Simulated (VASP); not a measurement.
Wanted: the native input for a VASP 6.6.1 run.

```
Task                   : relaxation of cell and atoms
Functional             : BLYP
Dispersion             : D4
Potentials or basis    : VASP PAW PBE potentials, release 64 (Br, Li_sv)
Cutoff                 : 600 eV
k mesh                 : 5 × 5 × 5
Occupations            : gaussian, width 0.1 eV
Spin                   : no spin polarisation
Further INCAR settings : ALGO = Normal; EDIFF = 1e-06; IBRION = 2; EDIFFG = -0.02; NSW = 40; ISIF = 3
```

The structure of LiBr lies in LiBr.cif:

```cif
data_LiBr
_cell_length_a 5.50130000
_cell_length_b 5.50130000
_cell_length_c 5.50130000
_cell_angle_alpha 90.00000000
_cell_angle_beta 90.00000000
_cell_angle_gamma 90.00000000
_space_group_name_H-M_alt 'Fm-3m'
_space_group_name_Hall '-F 4 2 3'
_space_group_IT_number 225
loop_
_space_group_symop_operation_xyz
'x,y,z'
'-x,-y,-z'
'-y,x,z'
'y,-x,-z'
'-x,-y,z'
'x,y,-z'
'y,-x,z'
'-y,x,-z'
'x,-y,-z'
'-x,y,z'
'-y,-x,-z'
'y,x,z'
'-x,y,-z'
'x,-y,z'
'y,x,-z'
'-y,-x,z'
'z,x,y'
'-z,-x,-y'
'z,-y,x'
'-z,y,-x'
'z,-x,-y'
'-z,x,y'
'z,y,-x'
'-z,-y,x'
'-z,x,-y'
'z,-x,y'
'-z,-y,-x'
'z,y,x'
'-z,-x,y'
'z,x,-y'
'-z,y,x'
'z,-y,-x'
'y,z,x'
'-y,-z,-x'
'x,z,-y'
'-x,-z,y'
'-y,z,-x'
'y,-z,x'
'-x,z,y'
'x,-z,-y'
'-y,-z,x'
'y,z,-x'
'-x,-z,-y'
'x,z,y'
'y,-z,-x'
'-y,z,x'
'x,-z,y'
'-x,z,-y'
'x,y+1/2,z+1/2'
'-x,-y+1/2,-z+1/2'
'-y,x+1/2,z+1/2'
'y,-x+1/2,-z+1/2'
'-x,-y+1/2,z+1/2'
'x,y+1/2,-z+1/2'
'y,-x+1/2,z+1/2'
'-y,x+1/2,-z+1/2'
'x,-y+1/2,-z+1/2'
'-x,y+1/2,z+1/2'
'-y,-x+1/2,-z+1/2'
'y,x+1/2,z+1/2'
'-x,y+1/2,-z+1/2'
'x,-y+1/2,z+1/2'
'y,x+1/2,-z+1/2'
'-y,-x+1/2,z+1/2'
'z,x+1/2,y+1/2'
'-z,-x+1/2,-y+1/2'
'z,-y+1/2,x+1/2'
'-z,y+1/2,-x+1/2'
'z,-x+1/2,-y+1/2'
'-z,x+1/2,y+1/2'
'z,y+1/2,-x+1/2'
'-z,-y+1/2,x+1/2'
'-z,x+1/2,-y+1/2'
'z,-x+1/2,y+1/2'
'-z,-y+1/2,-x+1/2'
'z,y+1/2,x+1/2'
'-z,-x+1/2,y+1/2'
'z,x+1/2,-y+1/2'
'-z,y+1/2,x+1/2'
'z,-y+1/2,-x+1/2'
'y,z+1/2,x+1/2'
'-y,-z+1/2,-x+1/2'
'x,z+1/2,-y+1/2'
'-x,-z+1/2,y+1/2'
'-y,z+1/2,-x+1/2'
'y,-z+1/2,x+1/2'
'-x,z+1/2,y+1/2'
'x,-z+1/2,-y+1/2'
'-y,-z+1/2,x+1/2'
'y,z+1/2,-x+1/2'
'-x,-z+1/2,-y+1/2'
'x,z+1/2,y+1/2'
'y,-z+1/2,-x+1/2'
'-y,z+1/2,x+1/2'
'x,-z+1/2,y+1/2'
'-x,z+1/2,-y+1/2'
'x+1/2,y,z+1/2'
'-x+1/2,-y,-z+1/2'
'-y+1/2,x,z+1/2'
'y+1/2,-x,-z+1/2'
'-x+1/2,-y,z+1/2'
'x+1/2,y,-z+1/2'
'y+1/2,-x,z+1/2'
'-y+1/2,x,-z+1/2'
'x+1/2,-y,-z+1/2'
'-x+1/2,y,z+1/2'
'-y+1/2,-x,-z+1/2'
'y+1/2,x,z+1/2'
'-x+1/2,y,-z+1/2'
'x+1/2,-y,z+1/2'
'y+1/2,x,-z+1/2'
'-y+1/2,-x,z+1/2'
'z+1/2,x,y+1/2'
'-z+1/2,-x,-y+1/2'
'z+1/2,-y,x+1/2'
'-z+1/2,y,-x+1/2'
'z+1/2,-x,-y+1/2'
'-z+1/2,x,y+1/2'
'z+1/2,y,-x+1/2'
'-z+1/2,-y,x+1/2'
'-z+1/2,x,-y+1/2'
'z+1/2,-x,y+1/2'
'-z+1/2,-y,-x+1/2'
'z+1/2,y,x+1/2'
'-z+1/2,-x,y+1/2'
'z+1/2,x,-y+1/2'
'-z+1/2,y,x+1/2'
'z+1/2,-y,-x+1/2'
'y+1/2,z,x+1/2'
'-y+1/2,-z,-x+1/2'
'x+1/2,z,-y+1/2'
'-x+1/2,-z,y+1/2'
'-y+1/2,z,-x+1/2'
'y+1/2,-z,x+1/2'
'-x+1/2,z,y+1/2'
'x+1/2,-z,-y+1/2'
'-y+1/2,-z,x+1/2'
'y+1/2,z,-x+1/2'
'-x+1/2,-z,-y+1/2'
'x+1/2,z,y+1/2'
'y+1/2,-z,-x+1/2'
'-y+1/2,z,x+1/2'
'x+1/2,-z,y+1/2'
'-x+1/2,z,-y+1/2'
'x+1/2,y+1/2,z'
'-x+1/2,-y+1/2,-z'
'-y+1/2,x+1/2,z'
'y+1/2,-x+1/2,-z'
'-x+1/2,-y+1/2,z'
'x+1/2,y+1/2,-z'
'y+1/2,-x+1/2,z'
'-y+1/2,x+1/2,-z'
'x+1/2,-y+1/2,-z'
'-x+1/2,y+1/2,z'
'-y+1/2,-x+1/2,-z'
'y+1/2,x+1/2,z'
'-x+1/2,y+1/2,-z'
'x+1/2,-y+1/2,z'
'y+1/2,x+1/2,-z'
'-y+1/2,-x+1/2,z'
'z+1/2,x+1/2,y'
'-z+1/2,-x+1/2,-y'
'z+1/2,-y+1/2,x'
'-z+1/2,y+1/2,-x'
'z+1/2,-x+1/2,-y'
'-z+1/2,x+1/2,y'
'z+1/2,y+1/2,-x'
'-z+1/2,-y+1/2,x'
'-z+1/2,x+1/2,-y'
'z+1/2,-x+1/2,y'
'-z+1/2,-y+1/2,-x'
'z+1/2,y+1/2,x'
'-z+1/2,-x+1/2,y'
'z+1/2,x+1/2,-y'
'-z+1/2,y+1/2,x'
'z+1/2,-y+1/2,-x'
'y+1/2,z+1/2,x'
'-y+1/2,-z+1/2,-x'
'x+1/2,z+1/2,-y'
'-x+1/2,-z+1/2,y'
'-y+1/2,z+1/2,-x'
'y+1/2,-z+1/2,x'
'-x+1/2,z+1/2,y'
'x+1/2,-z+1/2,-y'
'-y+1/2,-z+1/2,x'
'y+1/2,z+1/2,-x'
'-x+1/2,-z+1/2,-y'
'x+1/2,z+1/2,y'
'y+1/2,-z+1/2,-x'
'-y+1/2,z+1/2,x'
'x+1/2,-z+1/2,y'
'-x+1/2,z+1/2,-y'
loop_
_atom_site_label
_atom_site_type_symbol
_atom_site_symmetry_multiplicity
_atom_site_Wyckoff_symbol
_atom_site_fract_x
_atom_site_fract_y
_atom_site_fract_z
_atom_site_occupancy
Br1 Br 4 b 0.5000000000 0.0000000000 0.0000000000 1
Li1 Li 4 a 0.0000000000 0.0000000000 0.0000000000 1
```

The structure of LiBr lies in POSCAR:

```
Br Li
 1.0000000000000000
     5.5012999999999996    0.0000000000000000    0.0000000000000000
     0.0000000000000000    5.5012999999999996    0.0000000000000000
     0.0000000000000000    0.0000000000000000    5.5012999999999996
 Br  Li 
   4   4
Cartesian
  2.7506499999999994  0.0000000000000000  0.0000000000000000
  0.0000000000000000  2.7506499999999994  0.0000000000000000
  0.0000000000000000  0.0000000000000000  2.7506499999999994
  2.7506499999999994  2.7506499999999998  2.7506499999999998
  0.0000000000000000  0.0000000000000000  0.0000000000000000
  0.0000000000000000  2.7506499999999998  2.7506499999999998
  2.7506499999999998  0.0000000000000000  2.7506499999999998
  2.7506499999999998  2.7506499999999998  0.0000000000000000
```

The input as run:

INCAR

```
PREC = Accurate ; ENCUT = 600
EDIFF = 1E-6 ; ISMEAR = 0
SIGMA = 0.1 ; LREAL = F
LASPH = T ; NELM = 80
ALGO = Normal ; ISIF = 3
LWAVE = F ; LCHARG = F
GGA = B5 ; ALDAX = 1.0
AGGAX = 1.0 ; AGGAC = 1.0
ALDAC = 0.0 ; IVDW = 13
VDW_S6 = 1.0 ; VDW_S8 = 2.34076671
VDW_A1 = 0.44488865 ; VDW_A2 = 4.0933009
IBRION = 2 ; NSW = 40
EDIFFG = -0.02
```

KPOINTS

```
Automatic mesh
0
Gamma
  5 5 5
```

Potentials or basis: VASP PAW PBE potentials, release 64 (Br, Li_sv).

The run is started by

```sh
$ ase convert -i cif -o vasp LiBr.cif POSCAR
$ cat potpaw_PBE.64/Br/POTCAR potpaw_PBE.64/Li_sv/POTCAR > POTCAR
$ mpirun -np 1 vasp_std > vasp.out
```

Results of the run:

The relaxed volume is 20.26 Å³/atom, the relaxed cell is a = 5.452 Å, b = 5.452 Å, c = 5.452 Å, α = 90.00°, β = 90.00°, γ = 90.00° and the space group after relaxing (to 0.05 Å) is Fm-3m (No. 225). The energy gained by relaxing is 1.3 meV/atom and the ionic steps are 4. The pressure after relaxing is 0.0 GPa and the band gap on the k mesh is 5.24 eV. The dispersion energy per atom is -0.282 eV.

Caveat: the cutoff is under 1.25 times the usual one of these potentials, so pressure, stress and relaxed cells hold a basis-set (Pulay) error; the PAW data sets were made with another functional, which shifts forces and pressure a little.

Run time: 3.4 min on 1 thread of Intel(R) Xeon(R) Platinum 8559C (Emerald Rapids), on a shared host, peak memory 0.35 GiB.
